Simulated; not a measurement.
# MnNi3 (Pm-3m): notebook, part 2 of 2

The steps go on from the part before.

## (6) Single point, PBEsol, collinear spin, random start

File input.yaml:

```yaml
crystal:
  lattice:
    - [3.593, 0.0, 0.0]
    - [0.0, 3.593, 0.0]
    - [0.0, 0.0, 3.593]
  atoms:
    - { symbol: Ni, position: [0.5, 0.5, 0.0], spin: -0.38 }
    - { symbol: Ni, position: [0.5, 0.0, 0.5], spin: 1.13 }
    - { symbol: Ni, position: [0.0, 0.5, 0.5], spin: -1.03 }
    - { symbol: Mn, position: [0.0, 0.0, 0.0], spin: 2.55 }
hamiltonian:
  xc: pbesol
  pseudopotentials: { kind: paw }
magnetization:
  spin_polarized: true
kpoints:
  mp_grid: { grid: [7, 7, 7] }
scf:
  occupations: { method: fermi_dirac, width: 0.05 }
output:
  forces: true
  stress: true
  eigenvalues: true
```

Potentials or basis: built-in PAW.

Started as:

```console
$ dft run input.yaml --threads 2 --pin off --max-ram 5632MiB --backend cpu --events-out ev --progress --plain --runs-dir out
```

What it wrote:

```text
Warning: RAYON_NUM_THREADS=2 ignored (pool sized by the plan → 2); use --threads N
Engine: dft, aarch64-unknown-linux-gnu
Pseudopotentials: kind: paw
Pseudopotential: Ni, paw, valence charge 18, recommended cutoff 420 eV (normal), Ni.paw
Pseudopotential: Mn, paw, valence charge 15, recommended cutoff 420 eV (normal), Mn.paw
Functional definition: PBEsol
  exchange = pbesol_x
  correlation = pbesol_c
Crystal: 4 atoms, lattice volume = 46.384 Å³
Basis set: ecut = 420 eV, 925 PW (Γ), exchange–correlation on 50×50×50 points (8 copies of the dense FFT grid, shifted against one another)
Bands: 45, of which v1, the nominal top of the filled ones, is band 35 counted from 1 (34 counted from 0)
Symmetry: 8 space group operations
Space group: Pmmm (ITA 47), of the structure as read, at distance tolerance 3.6e-5 Å
Magnetic group: BNS 47.249 (UNI 347), of the structure as read, at distance tolerance 3.6e-5 Å
k-points: 64 of 343
Non-local potential: Ni, projectors of the file, l = 0: 3, l = 1: 2, l = 2: 3, l = 3: 1
Non-local potential: Mn, projectors of the file, l = 0: 3, l = 1: 2, l = 2: 3, l = 3: 1
PAW form: soft (Blöchl's): semilocal exchange-correlation on the pseudo side does not see the compensation charge
PAW frozen core: Ni, regenerated for the run's functional, and the local potential with it (the file was generated under x = pbe(κ = 0.804, μ = 0.2195149727645171), c = pbe(β = 0.06672455060314922))
PAW frozen core: Mn, regenerated for the run's functional, and the local potential with it (the file was generated under x = pbe(κ = 0.804, μ = 0.2195149727645171), c = pbe(β = 0.06672455060314922))
[... 29 lines left out ...]
SCF converged after 18 iterations
Magnetization: 4.8146 μB (36.9073 up, 32.0927 down)
Absolute magnetization: 5.2324 μB (∫|ρ↑−ρ↓|, with the PAW one-centre terms)
Spin contamination: 0.1652 ħ² per cell (⟨S²⟩ above its minimum at these occupations)
Per-site moments (μB) at R_I (Å): [(0.5570527669133712, 1.048011799231347), (0.5570423377815853, 1.048011799231347), (0.5570494006847657, 1.048011799231347), (3.173451118822687, 1.048011799231347)]
Free energy (F): -21283.899163 eV
Harris-Foulkes:  -21283.899163 eV  (|F-HF|=5.72e-8)
Internal energy: -21283.869466 eV  (E = F + TS)
E sigma→0 (E₀):  -21283.884315 eV
Entropy (-TS):   -0.029697 eV (-7.424 meV/atom)
Fermi energy:    17.052969 eV
--- Per-component energies (eV) ---
  E_band       = -1099.679729
  E_kinetic    = 1149.203607
  E_local      = -12339.115289  (includes V_loc(G=0)·N_el)
  E_nonlocal   = 2153.681104
  E_hartree    = 5138.100652
  E_xc         = -365.250309
  E_vxc        = -471.660386  (∫ρ·V_xc dr)
  E_paw        = -6055.495576  (= ΣΔE_a)
  E_vpaw       = -1868.000756  (= ΣTr[D̂ρ^β])
  E_aug_tail   = 0.001322  (compensation charges beyond the density's cutoff)
  E_ewald      = -10965.756493
  E_core_change = 0.761517  (= ΣΔE_core)
  E_smearing   = -0.029697  (= −TS)
  E_closure    = 0.000000  (closes the sum)
  Σ components = -21283.899163   (vs F -21283.899163, Δ=0.00e0)
--- Forces (eV/Å), atoms counted from 1 ---
  atom   1  Ni     0.00000000     0.00000000     0.00000000
  atom   2  Ni     0.00000000     0.00000000     0.00000000
  atom   3  Ni     0.00000000     0.00000000     0.00000000
  atom   4  Mn     0.00000000     0.00000000     0.00000000
  max |Σ_I F_I| component: 0.00e0 eV/Å
--- Stress (GPa, compression-positive) ---
      -13.036512       0.000000       0.000000
        0.000000     -13.036540       0.000000
        0.000000       0.000000     -13.036497
  P = ⅓ Tr σ = -13.0365 GPa (-130.365 kbar)
--- Band table (eV; the first three rows and the last of 128) ---
  k-point 0 ↑: bands = ["-86.0489", "-86.0235", "-86.0235", "-63.1528", "-46.6203", "-46.6203", "-46.6203", "-46.5557", "-46.5557", "-46.5557", "-46.5001", "-46.5001", "-46.5001", "-32.0132", "-32.0132", "-32.0132", "8.3982", "12.3599", "12.3599", "12.9212", "13.0812", "13.0812", "13.0812", "14.8869", "14.8869", "14.8869", "15.9977", "15.9977", "16.4875", "16.6548", "16.6548", "16.6548", "16.8593", "16.8593", "17.1931", "17.1931", "17.1931", "19.4422", "19.4422", "19.4422", "25.9808", "25.9808", "26.4981", "30.7818", "30.7818"]
  k-point 1 ↑: bands = ["-86.0478", "-86.0246", "-86.0235", "-63.1527", "-46.6170", "-46.6170", "-46.6148", "-46.5566", "-46.5566", "-46.5560", "-46.5059", "-46.5025", "-46.5025", "-32.0147", "-32.0133", "-32.0133", "8.6554", "12.4253", "12.4920", "13.0121", "13.1633", "13.1722", "13.1722", "14.7900", "14.9620", "14.9620", "15.9082", "16.0324", "16.2640", "16.2641", "16.4014", "16.6550", "16.7414", "16.7874", "16.8716", "16.8716", "17.1923", "18.3147", "20.2280", "20.2280", "26.0412", "26.3273", "27.7665", "29.9489", "29.9489"]
  k-point 2 ↑: bands = ["-86.0447", "-86.0276", "-86.0235", "-63.1527", "-46.6085", "-46.6085", "-46.5995", "-46.5595", "-46.5595", "-46.5564", "-46.5219", "-46.5081", "-46.5080", "-32.0182", "-32.0136", "-32.0136", "9.4019", "12.4077", "12.8302", "13.2822", "13.3969", "13.4472", "13.4472", "14.5230", "15.1824", "15.1824", "15.3983", "15.3983", "15.6681", "16.1244", "16.1449", "16.3753", "16.4470", "16.4470", "16.5793", "16.6302", "16.6554", "17.1905", "21.7903", "21.7903", "26.2492", "26.4909", "27.8767", "27.8767", "28.6237"]
  k-point 63 ↓: bands = ["-85.2994", "-85.2981", "-85.2981", "-59.6499", "-45.9168", "-45.9150", "-45.9150", "-45.9086", "-45.8166", "-45.8165", "-45.8158", "-45.7630", "-45.7630", "-28.5864", "-28.5860", "-28.5860", "12.8930", "13.1382", "13.1382", "13.2837", "15.4099", "15.4099", "15.5078", "15.5350", "15.7418", "15.7418", "15.9515", "15.9515", "16.2092", "16.4440", "16.4440", "16.8083", "17.2906", "17.7787", "17.7787", "18.6327", "18.6327", "19.1565", "19.5360", "19.5360", "23.8408", "23.8408", "24.1232", "24.9493", "37.1763"]
```

Wall time 23 s (2 threads of Arm Neoverse V2, shared host); peak memory 0.58 GiB.

Results:

```
Free energy            : -21283.8992 eV
Pressure               : -13.0 GPa
Band gap on the k mesh : none (metal or under the smearing width)
Net moment             : 4.81 μB per cell
Absolute moment        : 5.23 μB per cell
Site moments           : Ni +0.56; Mn +3.17 μB
```

Caveat: the PAW data sets come from PBE, with cores solved anew for the run's functional, which leaves a small shift of forces and pressure; the starting moments weren't kept.

## (7) The runs side by side

| spin | gap on the mesh (eV) | pressure (GPa) | moment (μB) |
| --- | --- | --- | --- |
| off | none | -22.2 | - |
| collinear, ferromagnetic start | none | -13.0 | 4.81 |
| collinear, antiferromagnetic start | none | -13.0 | 4.81 |
| collinear, ferrimagnetic start | none | -13.0 | 4.81 |
| collinear, random start | none | -13.0 | 4.81 |

Alike in all rows: task single point; level PBEsol; potentials or basis built-in PAW; cell as given; k mesh 7 × 7 × 7; cutoff (eV) 420; smearing fermi-dirac 0.05 eV.

Every run on the cell as given and a fine mesh finds a metal.

Caveats: the PAW data sets come from PBE, with cores solved anew for the run's functional, which leaves a small shift of forces and pressure; the starting moments weren't kept (some runs).

Total energies depend on the potentials used, so only differences within one code and one set of settings carry meaning.
